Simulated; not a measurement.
MnSe (F-43m); total moment held at 1.62 μB.

```xyz
2
Lattice="0.0000 2.9100 2.9100 2.9100 0.0000 2.9100 2.9100 2.9100 0.0000" Properties=species:S:1:pos:R:3 pbc="T T T"
Mn    0.0000    0.0000    0.0000
Se    1.4550    1.4550    1.4550
```

The source of the geometry is a structure as deposited in COD; atoms and cell stay fixed.

Settings: PBE, 11×11×11 k mesh, Fermi–Dirac smearing of 0.03 eV. PAW means the program on its default frozen-core files. Site moments are integrated in spheres about the atoms. Start moments (μB): Mn1 1.62.

The self-consistent cycle went as follows.

```csv
iteration,Harris–Foulkes energy less the last (meV),density residual (eV),M (μB),∫|m| (μB)
1,-8043.737,8.6e+01,1.6200,1.6272
2,-1469.286,6.9e+00,1.6200,1.7256
3,-209.123,6.7e-01,1.6200,1.8034
4,-141.362,1.2e+00,1.6200,2.0484
5,11.341,8.9e-03,1.6200,2.0193
6,5.390,2.8e-02,1.6200,2.0160
7,5.647,6.9e-03,1.6200,2.0073
8,4.196,1.6e-04,1.6200,1.9955
9,3.036,3.6e-04,1.6200,1.9900
10,1.827,1.3e-04,1.6200,1.9928
11,0.949,5.9e-05,1.6200,1.9949
12,0.217,2.8e-05,1.6200,1.9924
13,0.013,7.3e-06,1.6200,1.9924
14,0.003,1.6e-06,1.6200,1.9924
15,0.001,4.9e-08,1.6200,1.9925
16,0.000,3.2e-08,1.6200,1.9925
17,0.000,3.5e-09,1.6200,1.9925
```

Site moments (μB): Mn1 1.68, Se2 -0.11. Cell moment 1.62 μB.

The runs typed with the search for lower states off end where their start leads. None of this fixes the real material's magnetic order: only patterns that fit the cell were computed, at zero temperature, with a functional that can overstate moments.

Time and hardware: the run behind this (2 atoms in its input) took 21 s on one thread of Arm Neoverse V1, with a peak memory of 0.41 GiB. Launch command: `dft run input.yaml --threads 1 --pin off --max-ram 3072MiB --backend cpu --events-out ev --progress --plain --runs-dir out`. The host was shared with other jobs. The program was a development build.
